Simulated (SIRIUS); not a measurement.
A run of SIRIUS 7.10.0:

sirius.json

```json
{
  "control": {
    "processing_unit": "cpu",
    "verbosity": 2,
    "num_bands_to_print": 32,
    "print_forces": true,
    "print_stress": true
  },
  "parameters": {
    "electronic_structure_method": "pseudopotential",
    "xc_functionals": ["XC_GGA_X_PBE", "XC_GGA_C_PBE"],
    "gk_cutoff": 7.8,
    "pw_cutoff": 22.1,
    "ngridk": [5, 5, 5],
    "shiftk": [0, 0, 0],
    "smearing": "fermi_dirac",
    "smearing_width": 0.0018374661,
    "num_bands": 32,
    "num_mag_dims": 0,
    "num_dft_iter": 100,
    "energy_tol": 1e-08,
    "density_tol": 1e-06
  },
  "iterative_solver": {
    "type": "davidson",
    "min_tolerance": 1e-09,
    "tolerance_scale": [0.1, 0.25]
  },
  "mixer": {
    "type": "anderson",
    "beta": 0.7,
    "max_history": 8
  },
  "settings": {
    "tol_ne": 1e-10
  },
  "unit_cell": {
    "lattice_vectors": [
      [7.780018681596, 0.0, 0.0],
      [0.0, 7.780018681596, 0.0],
      [0.0, 0.0, 7.780018681596]
    ],
    "atom_coordinate_units": "lattice",
    "atom_types": ["Ti", "Al", "N"],
    "atom_files": {
      "Ti": "Ti.json",
      "Al": "Al.json",
      "N": "N.json"
    },
    "atoms": {
      "Ti": [
        [0.0, 0.5, 0.5],
        [0.5, 0.5, 0.0],
        [0.5, 0.0, 0.5]
      ],
      "Al": [
        [0.0, 0.0, 0.0]
      ],
      "N": [
        [0.5, 0.5, 0.5]
      ]
    }
  }
}
```

Potentials or basis: SSSP 1.3.0 PBE efficiency.

Command:

```bash
$ upf_to_json ti_pbe_v1.4.uspp.F.UPF
$ upf_to_json Al.pbe-n-kjpaw_psl.1.0.0.UPF
$ upf_to_json N.pbe-n-radius_5.UPF
$ OMP_NUM_THREADS=1 sirius.scf --input=sirius.json --output=out.json --task=0
```

Hardware: 1 thread of Arm Neoverse V2 (shared host).

How long does it take, and how much memory?

Run time: 66 s on 1 thread of Arm Neoverse V2 (shared host), peak memory 0.7 GiB. Counts: scf iterations 15, k points 10, plane waves 3791, bands 32.
